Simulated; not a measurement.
Varying the input for Zr3Al

All trials start from this input:

```yaml
crystal:
  lattice:
    - [4.3917, 0.0, 0.0]
    - [0.0, 4.3917, 0.0]
    - [0.0, 0.0, 4.3917]
  atoms:
    - { symbol: Zr, position: [0.0, 0.5, 0.5] }
    - { symbol: Zr, position: [0.5, 0.0, 0.5] }
    - { symbol: Zr, position: [0.5, 0.5, 0.0] }
    - { symbol: Al, position: [0.0, 0.0, 0.0] }
basis:
  ecutwfc: 420
kpoints:
  mp_grid: { grid: [4, 4, 4] }
hamiltonian:
  xc: pbe
scf:
  occupations: { method: gaussian, width: 0.1 }
output:
  forces: true
  stress: true
  eigenvalues: true
```

Command:

```bash
dft run input.yaml --threads 1 --pin off --max-ram 1331MiB --backend cpu --events-out ev --progress --plain --runs-dir out
```

The run converges in 6 SCF iterations on 10 irreducible k-points: pressure -0.75 GPa, no gap.

These settings were drawn at random to show what each does; none of the numbers is a converged property of the crystal. Each trial's input is given as a difference from the reference's; energies are extrapolated to zero smearing where there is one, and pressure is positive in compression. Charged cells sit in a uniform background, and their pressures hang on that convention.

Trial 1 (strained):

```diff
 crystal:
   lattice:
-    - [4.3917, 0.0, 0.0]
-    - [0.0, 4.3917, 0.0]
-    - [0.0, 0.0, 4.3917]
+    - [4.3562966145, -0.0225144618, -0.0186511663]
+    - [-0.0225144618, 4.3320306953, 0.0085896773]
+    - [-0.0186511663, 0.0085896773, 4.4467866267]
   atoms:
-    - { symbol: Zr, position: [0.0, 0.5, 0.5] }
-    - { symbol: Zr, position: [0.5, 0.0, 0.5] }
-    - { symbol: Zr, position: [0.5, 0.5, 0.0] }
+    - { symbol: Zr, position: [0.0, 0.5, 0.5], spin: 2.0 }
+    - { symbol: Zr, position: [0.5, 0.0, 0.5], spin: 2.0 }
+    - { symbol: Zr, position: [0.5, 0.5, 0.0], spin: 2.0 }
 kpoints:
-  mp_grid: { grid: [4, 4, 4] }
+  mp_grid: { grid: [2, 2, 2] }
 scf:
+  lower_state_search: "off"
+  max_iter: 30
+  convergence: { dr2_threshold: "1e-7 eV" }
 output:
+  populations: true
+magnetization:
+  spin_polarized: true
+  magnetic_field: 10
```

The run converges in 20 SCF iterations on 8 irreducible k-points: pressure 2.06 GPa, no gap, cell moment 0.08 μB (in the typed magnetic field). It warns that the starting moments were lost; that the SCF threshold is loose for the stress.

Trial 2:

```diff
 basis:
-  ecutwfc: 420
+  ecutwfc: 200
 scf:
-  occupations: { method: gaussian, width: 0.1 }
+  occupations: { method: fermi_dirac, width: "100 K" }
```

The run converges in 6 SCF iterations on 10 irreducible k-points: energy 969 meV per atom above the reference, pressure -0.04 GPa (unreliable at so low a cutoff), no gap. It warns that the cutoff lies under the recommended one, 420 eV for these potentials.

Trial 3:

```diff
 scf:
+  max_iter: 58
+relax:
+  adjacent_minimum: "off"
+  constraints: [{ sites: [0, 1, 2, 3] }]
```

The program refuses the input:

```text
Error: invalid value for `relax.constraints`: every degree of freedom is frozen — there is nothing to relax (a `cell:` block would make this a fixed-fractional-coordinate cell relaxation)
```

Trial 4:

```diff
+total_charge: -0.5
 hamiltonian:
+  dispersion: rvv10
 scf:
+  max_iter: 68
```

The program refuses the input:

```text
Error: inconsistent input (hamiltonian.dispersion, hamiltonian.xc): `dispersion: rvv10` has no transferable b for PBE exchange — Sabatini et al. (2013) fitted b=6.3 to rPW86, and the PBE refits of Peng & Perdew (2017) are task-dependent (b=6.6 S22 / b=10.0 layered). Use `xc: {exchange: rpw86 …
```

Next try, with these keys changed back:

```diff
 hamiltonian:
-  dispersion: rvv10
```

The run converges in 6 SCF iterations on 10 irreducible k-points: pressure -6.44 GPa (with the neutralising background of the charged cell), no gap.

Trial 5:

```diff
 hamiltonian:
-  xc: pbe
+  xc: rpbe
+  dispersion: d4
 scf:
-  occupations: { method: gaussian, width: 0.1 }
+  occupations: { method: cold, width: "0.02 Ry" }
+  mixing: { beta: 0.2, ndim: 4, preconditioner: ldos }
+  initial_density: { chi_scale: 0, normalization: atom }
+  max_iter: 77
```

The run converges in 8 SCF iterations on 10 irreducible k-points: pressure -1.60 GPa, no gap.

Trial 6:

```diff
 crystal:
   atoms:
-    - { symbol: Zr, position: [0.0, 0.5, 0.5] }
-    - { symbol: Zr, position: [0.5, 0.0, 0.5] }
-    - { symbol: Zr, position: [0.5, 0.5, 0.0] }
+    - { symbol: Zr, position: [0.0, 0.5, 0.5], spin: 0.1 }
+    - { symbol: Zr, position: [0.5, 0.0, 0.5], spin: 0.1 }
+    - { symbol: Zr, position: [0.5, 0.5, 0.0], spin: 0.1 }
 basis:
-  ecutwfc: 420
+  ecutwfc: 71.0
 kpoints:
-  mp_grid: { grid: [4, 4, 4] }
+  mp_grid: { kspacing: 0.75 }
+  band_path: { path: [[0, 0, 0], [0.5, 0, 0], [0.5, 0.5, 0.5]], npoints: 4 }
 hamiltonian:
-  xc: pbe
+  xc: pbesol
+  hubbard: { sites: [{ species: Zr, l: d, u_eff: 5.0 }] }
+  dispersion: d3bj
 scf:
+  lower_state_search: "off"
+  mixing: { ndim: 3, preconditioner: kerker_dos }
+  eigensolver: { kind: davidson }
+  max_iter: 93
 output:
+  populations: true
+magnetization:
+  spin_polarized: true
```

The run converges in 19 SCF iterations on 4 irreducible k-points: pressure 42.59 GPa (unreliable at so low a cutoff), no gap, cell moment 1.00 μB. It warns that the cutoff lies under the recommended one, 420 eV for these potentials; that the count of filled bands differs between k-points. Under a U the state reached may not be the lowest.

Trial 7:

```diff
+total_charge: 2
 hamiltonian:
-  xc: pbe
+  xc: pbesol
 scf:
-  occupations: { method: gaussian, width: 0.1 }
+  occupations: { method: cold }
+  max_iter: 30
+  convergence: { dr2_threshold: "1e-4 eV" }
```

The run converges in 6 SCF iterations on 10 irreducible k-points: pressure 20.43 GPa (with the neutralising background of the charged cell), no gap. It warns that the SCF threshold is loose for the forces; that the SCF threshold is loose for the stress.

Trial 8:

```diff
+total_charge: -0.5
 basis:
-  ecutwfc: 420
+  ecutwfc: "43 Ry"
 kpoints:
-  mp_grid: { grid: [4, 4, 4] }
+  mp_grid: { grid: [2, 2, 2] }
```

The run converges in 7 SCF iterations on 4 irreducible k-points: pressure -3.69 GPa (with the neutralising background of the charged cell), no gap.

Wall-clock times with 4 atoms in the input, where recorded: PBE single point (5 runs), 2 to 16 s each; PBEsol single point, 4.4 s; RPBE+D4 single point, 6.1 s; PBEsol+D3(BJ)+U single point, 6.8 s. They ran on one thread (processor not recorded). Each time covers all that its run computed. The program was a development build.
